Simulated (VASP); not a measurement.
Here is a VASP 6.6.1 calculation.

File run.py:

```python
from ase.calculators.vasp import Vasp
from ase.eos import EquationOfState
from ase.io import Trajectory
from ase.io import read
from ase.units import GPa

atoms = read('AlAs.cif', primitive_cell=True, subtrans_included=False)
calc = Vasp(
    directory='calc',
    xc='revpbe',
    pp='PBE',
    setups='recommended',
    prec='Accurate',
    encut=520,
    ediff=1e-06,
    ismear=-1,
    sigma=0.1,
    lreal=False,
    lasph=True,
    nelm=60,
    algo='Normal',
    isif=2,
    lwave=False,
    lcharg=False,
    ivdw=13,
    kpts=[8, 8, 8],
    gamma=True,
)
atoms.calc = calc
cell = atoms.cell.copy()
volumes, energies = [], []
traj = Trajectory('eos.traj', 'w')
for x in [0.94, 0.96, 0.98, 1.0, 1.02, 1.04, 1.06]:
    atoms.set_cell(cell * x ** (1 / 3), scale_atoms=True)
    volumes.append(atoms.get_volume())
    energies.append(atoms.get_potential_energy())
    traj.write(atoms)
    print(f'{x:5.2f} {volumes[-1]:12.5f} {energies[-1]:14.6f}')

v0, e0, B = EquationOfState(volumes, energies, eos='birchmurnaghan').fit()
print(f'V0 = {v0:.4f} A^3, E0 = {e0:.6f} eV, B = {B / GPa:.2f} GPa')
```

AlAs.cif

```cif
data_AlAs
_cell_length_a 5.66080000
_cell_length_b 5.66080000
_cell_length_c 5.66080000
_cell_angle_alpha 90.00000000
_cell_angle_beta 90.00000000
_cell_angle_gamma 90.00000000
_space_group_name_H-M_alt 'F-43m'
_space_group_name_Hall 'F -4 2 3'
_space_group_IT_number 216
loop_
_space_group_symop_operation_xyz
'x,y,z'
'y,-x,-z'
'-x,-y,z'
'-y,x,-z'
'x,-y,-z'
'y,x,z'
'-x,y,-z'
'-y,-x,z'
'z,x,y'
'-z,y,-x'
'z,-x,-y'
'-z,-y,x'
'-z,x,-y'
'z,y,x'
'-z,-x,y'
'z,-y,-x'
'y,z,x'
'-x,-z,y'
'-y,z,-x'
'x,-z,-y'
'-y,-z,x'
'x,z,y'
'y,-z,-x'
'-x,z,-y'
'x,y+1/2,z+1/2'
'y,-x+1/2,-z+1/2'
'-x,-y+1/2,z+1/2'
'-y,x+1/2,-z+1/2'
'x,-y+1/2,-z+1/2'
'y,x+1/2,z+1/2'
'-x,y+1/2,-z+1/2'
'-y,-x+1/2,z+1/2'
'z,x+1/2,y+1/2'
'-z,y+1/2,-x+1/2'
'z,-x+1/2,-y+1/2'
'-z,-y+1/2,x+1/2'
'-z,x+1/2,-y+1/2'
'z,y+1/2,x+1/2'
'-z,-x+1/2,y+1/2'
'z,-y+1/2,-x+1/2'
'y,z+1/2,x+1/2'
'-x,-z+1/2,y+1/2'
'-y,z+1/2,-x+1/2'
'x,-z+1/2,-y+1/2'
'-y,-z+1/2,x+1/2'
'x,z+1/2,y+1/2'
'y,-z+1/2,-x+1/2'
'-x,z+1/2,-y+1/2'
'x+1/2,y,z+1/2'
'y+1/2,-x,-z+1/2'
'-x+1/2,-y,z+1/2'
'-y+1/2,x,-z+1/2'
'x+1/2,-y,-z+1/2'
'y+1/2,x,z+1/2'
'-x+1/2,y,-z+1/2'
'-y+1/2,-x,z+1/2'
'z+1/2,x,y+1/2'
'-z+1/2,y,-x+1/2'
'z+1/2,-x,-y+1/2'
'-z+1/2,-y,x+1/2'
'-z+1/2,x,-y+1/2'
'z+1/2,y,x+1/2'
'-z+1/2,-x,y+1/2'
'z+1/2,-y,-x+1/2'
'y+1/2,z,x+1/2'
'-x+1/2,-z,y+1/2'
'-y+1/2,z,-x+1/2'
'x+1/2,-z,-y+1/2'
'-y+1/2,-z,x+1/2'
'x+1/2,z,y+1/2'
'y+1/2,-z,-x+1/2'
'-x+1/2,z,-y+1/2'
'x+1/2,y+1/2,z'
'y+1/2,-x+1/2,-z'
'-x+1/2,-y+1/2,z'
'-y+1/2,x+1/2,-z'
'x+1/2,-y+1/2,-z'
'y+1/2,x+1/2,z'
'-x+1/2,y+1/2,-z'
'-y+1/2,-x+1/2,z'
'z+1/2,x+1/2,y'
'-z+1/2,y+1/2,-x'
'z+1/2,-x+1/2,-y'
'-z+1/2,-y+1/2,x'
'-z+1/2,x+1/2,-y'
'z+1/2,y+1/2,x'
'-z+1/2,-x+1/2,y'
'z+1/2,-y+1/2,-x'
'y+1/2,z+1/2,x'
'-x+1/2,-z+1/2,y'
'-y+1/2,z+1/2,-x'
'x+1/2,-z+1/2,-y'
'-y+1/2,-z+1/2,x'
'x+1/2,z+1/2,y'
'y+1/2,-z+1/2,-x'
'-x+1/2,z+1/2,-y'
loop_
_atom_site_label
_atom_site_type_symbol
_atom_site_symmetry_multiplicity
_atom_site_Wyckoff_symbol
_atom_site_fract_x
_atom_site_fract_y
_atom_site_fract_z
_atom_site_occupancy
As1 As 4 c 0.2500000000 0.2500000000 0.2500000000 1
Al1 Al 4 a 0.0000000000 0.0000000000 0.0000000000 1
```

Potentials or basis: VASP PAW PBE potentials, release 64 (As, Al).

Run with:

```bash
$ python run.py
```

**Question.** Estimate the bulk modulus.

**Answer.** 76 GPa.

**Question.** What does it give for the pressure derivative of the bulk modulus?

**Answer.** 4.3.

**Question.** Predict the equilibrium volume.

**Answer.** 22.49 Å³/atom.

Energy against volume, from the lowest point:
| volume (Å³/atom) | energy (meV/atom) |
| --- | --- |
| 21.314 | 15.68 |
| 21.768 | 5.50 |
| 22.221 | 0.43 |
| 22.675 | 0.00 |
| 23.128 | 3.70 |
| 23.582 | 11.11 |
| 24.035 | 21.87 |

Caveat: the PAW data sets were made with another functional, which shifts forces and pressure a little.

The revPBE+D4 equation of state behind this (2 atoms in its input) took 71 s of wall time on one MPI rank of Intel Xeon 6975P-C (Granite Rapids). The host was shared with other jobs.
